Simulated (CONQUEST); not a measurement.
Crystal: Sr3SnO.

```
Sn Sr O
1.0
     5.12000    0.00000    0.00000
     0.00000    5.12000    0.00000
     0.00000    0.00000    5.12000
Sn Sr O
1 3 1
Cartesian
  5.0320 0.0156 0.0029
  5.1133 2.5893 2.5185
  2.5535 5.0862 2.5583
  2.5659 2.5427 5.1164
  2.5616 2.5867 2.5398
```

The cell isn't the ideal one: atoms moved at random, drawn with an rms of 0.05 Å.

Base run:

```yaml
Program: CONQUEST 1.3
Functional: PBE
Potentials_or_basis: PseudoDojo NC PBE, DZP, multi-site functions of range 5 bohr, grid cutoff 150 Ha
k_mesh: 5 × 5 × 5
Occupations: fermi-dirac, width 0.05 eV
Spin: no spin polarisation
```

Its results: band gap on the k mesh 1.95 eV, direct; pressure 2.3 GPa; largest force 0.382 eV/Å.

Task: The run is repeated on the same cell with these changes: potentials or basis from PseudoDojo NC PBE, DZP, multi-site functions of range 5 bohr, grid cutoff 150 Ha to PseudoDojo NC PBE, DZP, multi-site functions of range 10 bohr, grid cutoff 150 Ha. What comes out?

Result: Band gap on the k mesh none (metal or under the smearing width); pressure 2.6 GPa; largest force 0.318 eV/Å.

Caveats: multi-site functions contract the basis, which raises the energy a little and makes forces and stress less exact; the basis of atomic orbitals isn't converged, which shifts pressures, moduli and gaps; spin-orbit coupling is left out, which moves the levels of the heavy elements (some runs); an odd mesh through Γ misses points on the zone boundary, where band edges often lie (some runs).

Of two timed runs behind this (PBE single point), the shorter took 1.8 min of wall time and the longer 2.1 min, on one thread of Intel Xeon Platinum 8488C (Sapphire Rapids). Launch command: `Conquest`. The hosts were shared with other jobs, which can slow a run.
